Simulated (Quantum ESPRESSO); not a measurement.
**SiTe2: equation of state with LDA**

SiTe2:

```xyz
3
Lattice="3.8005 0.0000 0.0000 -1.9002 3.2913 0.0000 0.0000 0.0000 7.0791" Properties=species:S:1:pos:R:3 pbc="T T T"
Te    1.9002    1.0971    1.6041
Te    0.0000    2.1942    5.4750
Si    0.0000    0.0000    0.0000
```

The cell comes from a database or a generator and needn't be the stable form of this composition.

* Program: Quantum ESPRESSO 7.5
* Task: equation of state
* Functional: LDA
* Potentials or basis: GBRV 1.5 LDA
* Cutoff: 612 eV
* Density cutoff: 4898 eV
* k mesh: 8 × 8 × 4
* Occupations: fermi-dirac, width 0.05 eV
* Spin: no spin polarisation
* Form of the LDA correlation: PZ81
* Mixing beta: 0.5
* Most SCF iterations: 120
* SCF threshold: 6e-10 Ry

The equilibrium volume is 28.28 Å³/atom and the bulk modulus at fixed shape and positions is 61 GPa. The pressure derivative of the bulk modulus is 4.6.

Energy against volume, from the lowest point:
| volume (Å³/atom) | energy (meV/atom) |
| --- | --- |
| 27.745 | 1.94 |
| 28.336 | 0.00 |
| 28.926 | 2.68 |
| 29.516 | 9.50 |
| 30.107 | 19.98 |
| 30.697 | 33.71 |
| 31.287 | 50.35 |

All runs of the series together: 100 s on 2 threads of Arm Neoverse V2, on a shared host.

Caveat: the cell was scaled at fixed shape and fractional positions, which overstates the stiffness of a crystal with free parameters, most of all of layers and chains. Spin-orbit coupling is left out, which matters for the levels of Te.
